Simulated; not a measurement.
A plane-wave DFT run (scalar-relativistic PAW potentials unless the input names others): input and command.

```yaml
crystal:
  lattice:
    - [0.0, 2.0453006594, 2.0453006594]
    - [2.0453006594, 0.0, 2.0453006594]
    - [2.0453006594, 2.0453006594, 0.0]
  atoms:
    - { symbol: Ti, position: [0.0, 0.0, 0.0] }
basis:
  ecutwfc: 420
kpoints:
  mp_grid: { grid: [1, 1, 1] }
hamiltonian:
  xc: pbesol
scf:
  occupations: { method: fermi_dirac, width: 0.15 }
  max_iter: 60
output:
  forces: true
  eigenvalues: true
  stress: true
```

```bash
dft run input.yaml --threads 1 --pin off --max-ram 3072MiB --backend cpu --events-out ev --progress --plain --runs-dir out
```

Abridged log:
```
Pseudopotentials: kind: paw
Pseudopotential: Ti, paw, valence charge 12, recommended cutoff 420 eV (normal)
Functional definition: PBEsol
Crystal: 1 atom, lattice volume = 17.112 Å³
Basis set: ecut = 420 eV, 331 PW (Γ), exchange–correlation on 40×40×40 points (8 copies of the dense FFT grid, shifted against one another)
Bands: 10, of which v1, the nominal top of the filled ones, is band 6 counted from 1 (5 counted from 0)
Symmetry: 48 space group operations
Space group: Fm-3m (ITA 225), of the structure as read, at distance tolerance 2.6e-5 Å
k-points: 1
Initial density: superposition of atomic densities (neutral atoms: chi_scale 0, normalization atom), corrected by the library's trained network
Initial wavefunctions: pseudopotential atomic-orbital guess
Functional: x = pbesol(κ = 0.804, μ = 0.12345679), c = pbesol(β = 0.046)
SCF iter   1: F=—  HF=-2476.912955 eV  |F-HF|=—  |Δ(HF+E_count)|=         —  Δρ=5.16e-2  dr2=1.88e-1  ethr=1.77e-3  ⟨swp⟩=4.0  Hψ=49  notcnv=0
SCF iter   2: F=—  HF=-2476.867292 eV  |F-HF|=—  |Δ(HF+E_count)|=   4.57e-2  Δρ=2.06e-2  dr2=1.88e-2  ethr=1.56e-3  ⟨swp⟩=3.0  Hψ=23  notcnv=0
SCF iter   3: F=—  HF=-2476.870138 eV  |F-HF|=—  |Δ(HF+E_count)|=   2.85e-3  Δρ=5.37e-3  dr2=1.28e-3  ethr=1.57e-4  ⟨swp⟩=1.0  Hψ=10  notcnv=0
SCF iter   4: F=—  HF=-2476.870412 eV  |F-HF|=—  |Δ(HF+E_count)|=   2.74e-4  Δρ=1.59e-4  dr2=1.93e-6  ethr=1.07e-5  ⟨swp⟩=2.0  Hψ=14  notcnv=0
SCF iter   5: F=—  HF=-2476.870390 eV  |F-HF|=—  |Δ(HF+E_count)|=   2.18e-5  Δρ=1.19e-5  dr2=1.28e-8  ethr=1.61e-8  ⟨swp⟩=2.0  Hψ=17  notcnv=0
SCF iter   6: F=-2476.870390 eV  HF=-2476.870390 eV  |F-HF|=1.18e-11  |Δ(HF+E_count)|=  7.28e-10  Δρ=7.07e-7  dr2=3.38e-11  ethr=1.06e-10  ⟨swp⟩=1.0  Hψ=32  notcnv=0
SCF 1 converged in 6 iterations: F = -2476.870390 eV  dr2 = 3.38e-11
SCF converged after 6 iterations
Free energy (F): -2476.870390 eV
Harris-Foulkes:  -2476.870390 eV  (|F-HF|=1.18e-11)
Internal energy: -2476.297500 eV  (E = F + TS)
E sigma→0 (E₀):  -2476.583945 eV
Entropy (-TS):   -0.572890 eV (-572.890 meV/atom)
Fermi energy:    14.653056 eV
--- Forces (eV/Å), atoms counted from 1 ---
  atom   1  Ti     0.00000000     0.00000000     0.00000000
--- Stress (GPa, compression-positive) ---
       56.461110       0.000000       0.000000
        0.000000      56.461110       0.000000
        0.000000       0.000000      56.461110
  P = ⅓ Tr σ = 56.4611 GPa (564.611 kbar)
```

**Question.** What should be changed?

**Answer.** The fault is one k-point for a small cell (kpoints.mp_grid.grid: [20, 20, 20] → [1, 1, 1], the first being the value of the sound run). Setting it back cures it. The run converged all the same, with an energy at zero smearing 2.7 eV/atom below the reference's, pressure 56.46 GPa, largest force 0.000 eV/Å, no gap on the mesh, so convergence alone doesn't show that an input is right. A reference run from the same start on usual settings converged with pressure -2.16 GPa, largest force 0.000 eV/Å, no gap on the mesh.

The run took 0.32 s on 1 thread of AMD EPYC 7R43 64-Core Processor (Zen 3), with other jobs on the host, peak memory 0.29 GiB.